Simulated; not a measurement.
## Trial inputs on HfB2

All trials start from this input:

```yaml
crystal:
  lattice:
    - [3.1326790839, 0.0, 0.0]
    - [-1.5663395419, 2.7129796685, 0.0]
    - [0.0, 0.0, 3.47921399]
  atoms:
    - { symbol: Hf, position: [0.0, 0.0, 0.0] }
    - { symbol: B, position: [0.33333333, 0.66666667, 0.5] }
    - { symbol: B, position: [0.66666667, 0.33333333, 0.5] }
basis:
  ecutwfc: 420
kpoints:
  mp_grid: { grid: [9, 9, 8] }
hamiltonian:
  xc: pbe
scf:
  occupations: { method: gaussian, width: 0.1 }
output:
  forces: true
  stress: true
  eigenvalues: true
```

Command:

```bash
dft run input.yaml --threads 1 --pin off --max-ram 1331MiB --backend cpu --events-out ev --progress --plain --runs-dir out
```

The run converges in 6 SCF iterations on 60 irreducible k-points: pressure 2.71 GPa, no gap.

The inputs are trials, many of them unsound on purpose. Their numbers show the effect of the settings and aren't properties of the material. Each trial's input is given as a difference from the reference's; energies are extrapolated to zero smearing where there is one, and pressure is positive in compression.

Trial 1:

```diff
 hamiltonian:
-  xc: pbe
+  xc: pbesol
 scf:
-  occupations: { method: gaussian, width: 0.1 }
+  occupations: { method: tetrahedron_uncorrected }
+  convergence: { dr2_threshold: "1e-7 eV" }
+magnetization:
+  spin_polarized: true
+  initial_magnetization: 5.0
```

The run converges in 15 SCF iterations on 60 irreducible k-points: pressure -3.00 GPa, no gap, cell moment 0.00 μB. It warns that the printed bands weren't solved further after the SCF; that the starting moments were lost; that the SCF threshold is loose for the stress.

Trial 2:

```diff
 kpoints:
-  mp_grid: { grid: [9, 9, 8] }
+  mp_grid: { kspacing: 0.61 }
 hamiltonian:
-  xc: pbe
+  xc: lda
```

The run converges in 6 SCF iterations on 8 irreducible k-points: pressure -8.74 GPa, no gap.

Trial 3:

```diff
 scf:
+  max_iter: 3
+  convergence: { accept_max_iter: true }
```

It warns that the printed bands weren't solved further after the SCF. The run stops unconverged after 3 SCF iterations (the limit was accepted, so it prints numbers of an unconverged density).

Run times: 4 timed runs behind this (inputs of 3 atoms; 1 unconverged or failed) lasted 0.7 to 6.1 s of wall time each, on one thread (processor not recorded). Of these: LDA single point, 0.7 s; PBE single point, 2 s; PBEsol single point, 6.1 s. This isn't a like-for-like benchmark. The program was a development build.
